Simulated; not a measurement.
# CuO (Tenorite): the effect of functional

Crystal: CuO (Tenorite).

```
CELL_PARAMETERS angstrom
2.31020 -1.68817 0.00000
2.31020 1.68817 0.00000
-0.83854 0.00000 4.98951
ATOMIC_POSITIONS crystal
Cu 0.50000 0.00000 0.50000
Cu 0.00000 0.50000 0.00000
O 0.41840 0.58160 0.75000
O 0.58160 0.41840 0.25000
```

The cell isn't the ideal one: volume scaled by 0.96.

Alike in all runs:

| Item | Value |
| --- | --- |
| Program | unnamed code |
| Task | single point |
| Potentials or basis | built-in PAW |
| k mesh | 10 × 10 × 5 |
| Occupations | fermi-dirac, width 0.05 eV |
| Spin | no spin polarisation |

| functional | cutoff | pressure (GPa) | largest force (eV/Å) |
| --- | --- | --- | --- |
| LDA | 420 eV (not typed: the program's choice for these potentials) | -2.3 | 0.35 |
| r2SCAN | 500 eV (not typed: the program's choice for these potentials) | ? | ? |
| PBE | 420 eV (not typed: the program's choice for these potentials) | 14.1 | 0.13 |

Question: What does the run with functional r2SCAN give?

Answer: Pressure 6.8 GPa; largest force 0.15 eV/Å.

Caveats: the run has no spin polarisation; the PAW data sets come from PBE, with cores solved anew for the run's functional, which leaves a small shift of forces and pressure (some runs).

Wall-clock times with 4 atoms in the input: PBE single point, 3.6 s; LDA single point, 4.7 s; r2SCAN single point, 10 s. They ran on 2 threads of Arm Neoverse V1. Each time covers all that its run computed. The hosts were shared, so the times are rough. The program was a development build.
